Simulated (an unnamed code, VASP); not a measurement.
## Two plane-wave programs on FeBiO3

File INCAR:

```
PREC     = Accurate       # precision mode
ENCUT    = 520            # plane-wave cutoff, eV
EDIFF    = 1E-7           # SCF threshold, eV
ISMEAR   = -1             # smearing method
SIGMA    = 0.05           # smearing width, eV
LREAL    = F              # projectors in reciprocal space
LASPH    = T              # aspherical terms in the spheres
NELM     = 150            # most SCF steps
ALGO     = Normal         # electronic algorithm
ISIF     = 2              # what is computed and relaxed
LWAVE    = F              # write WAVECAR
LCHARG   = T              # write CHGCAR
ISPIN    = 2              # spin polarisation
MAGMOM   = 0 0 3 -3 0 0 0 0 0 0 # initial moments
LORBIT   = 11             # projections on sites
LMAXMIX  = 4              # l up to which the mixer works
LDAU     = T              # DFT+U
LDAUTYPE = 2            
LDAUL    = -1 2 -1        # shell
LDAUU    = 0 6 0          # U, eV
LDAUJ    = 0 0 0        
LDAUPRINT= 1            
GGA      = PE             # functional
LELF     = T              # ELF
LVHAR    = T
```

Contents of KPOINTS:

```
regular mesh
0
Gamma
  5 5 5
```

POSCAR

```
FeBiO3
1.0
    2.7938000000      1.6130011821      4.6223333333
   -2.7938000000      1.6130011821      4.6223333333
    0.0000000000     -3.2260023641      4.6223333333
Bi Fe O
2 2 6
Direct
    0.5000000000      0.5000000000      0.5000000000
    0.0000000000      0.0000000000      0.0000000000
    0.2788000000      0.2788000000      0.2788000000
    0.7788000000      0.7788000000      0.7788000000
    0.5577000000      0.1027000000      0.9767000000
    0.1027000000      0.9767000000      0.5577000000
    0.9767000000      0.5577000000      0.1027000000
    0.0577000000      0.4767000000      0.6027000000
    0.6027000000      0.0577000000      0.4767000000
    0.4767000000      0.6027000000      0.0577000000
```

Contents of input.yaml:

```yaml
crystal:
  lattice:
    - [2.7938, 1.6130011821, 4.6223333333]
    - [-2.7938, 1.6130011821, 4.6223333333]
    - [0.0, -3.2260023641, 4.6223333333]
  atoms:
    - { symbol: Bi, position: [0.5, 0.5, 0.5] }
    - { symbol: Bi, position: [0.0, 0.0, 0.0] }
    - { symbol: Fe, position: [0.2788, 0.2788, 0.2788], spin: 4.5 }
    - { symbol: Fe, position: [0.7788, 0.7788, 0.7788], spin: -4.5 }
    - { symbol: O, position: [0.5577, 0.1027, 0.9767] }
    - { symbol: O, position: [0.1027, 0.9767, 0.5577] }
    - { symbol: O, position: [0.9767, 0.5577, 0.1027] }
    - { symbol: O, position: [0.0577, 0.4767, 0.6027] }
    - { symbol: O, position: [0.6027, 0.0577, 0.4767] }
    - { symbol: O, position: [0.4767, 0.6027, 0.0577] }
hamiltonian:
  xc: pbe
  pseudopotentials: { kind: paw }
  hubbard: { sites: [{ species: Fe, l: d, u_eff: 6.0 }] }
magnetization:
  spin_polarized: true
kpoints:
  mp_grid: { grid: [5, 5, 5] }
scf:
  occupations: { method: fermi_dirac, width: 0.05 }
output:
  forces: true
  stress: true
  eigenvalues: true
  write_density: true
  write_potential: true
  elf: true
  volumetric_format: npy
```

Alike in both runs: task single point; functional PBE; k mesh 5 × 5 × 5; occupations fermi-dirac, width 0.05 eV; collinear spin, antiferromagnetic start; Hubbard terms Fe d U = 6 eV.

|  | VASP | unnamed code |
| --- | --- | --- |
| version | VASP 6.6.1 | unnamed code |
| potentials or method | VASP PAW PBE potentials, release 64 (Bi_d, Fe, O) | unnamed-code PAW |
| plane-wave cutoff (eV) | 520 | 420 |
| valence electrons in the cell | 82 | 98 |

The unnamed code gave:

| Quantity | Value |
| --- | --- |
| gap on the k mesh at the Fermi level (eV) | 2.72 |
| least direct gap on the mesh (eV) | 2.89 |
| pressure (GPa) | 5.6 |
| largest component of the traceless stress (GPa) | 0.67 |
| rms of the force components (eV/Å) | 0.273 |
| net moment per atom (μB) | 0.00 |
| size of the moment on the site where the two differ most (μB) | 3.86 |

Question: Which values does VASP return?

Answer: gap on the k mesh at the Fermi level (eV): 2.80; least direct gap on the mesh (eV): 2.93; pressure (GPa): 2.5; largest component of the traceless stress (GPa): 0.98; rms of the force components (eV/Å): 0.200; net moment per atom (μB): 0.00; size of the moment on the site where the two differ most (μB): 4.34.

Site moments also hang on the region over which each program counts them. The programs project onto different local orbitals, so the same U acts differently. Atom by atom the forces differ by 0.092 eV/Å (rms over components). The two sets of potentials don't hold the same shells in valence.

Caveats: spin-orbit coupling is left out, which as a rule narrows the gap of such compounds by several tenths of an eV; an odd mesh through Γ misses points on the zone boundary, where band edges often lie (VASP); the magnetic or orbital state may not be the lowest (unnamed code); odd divisions of the mesh miss points on the zone boundary, where band edges often lie, so the gap on the mesh can be too wide (unnamed code); the pressure holds a Pulay correction of +0.6 GPa for the finite cutoff (unnamed code). The state reached can hang on the start; a lower one may exist.

Run times:

- unnamed code: 30 s of wall time on 4 threads of an Arm Neoverse V2, started by `dft run input.yaml --threads 4 --pin off --max-ram 11264MiB --backend cpu --events-out ev --progress --plain --runs-dir out`.

Each time is that of a single run on a host shared with other jobs, which can slow it. A run may also have computed things that aren't shown. The unnamed code was a development build. These times show the scale of the cost.
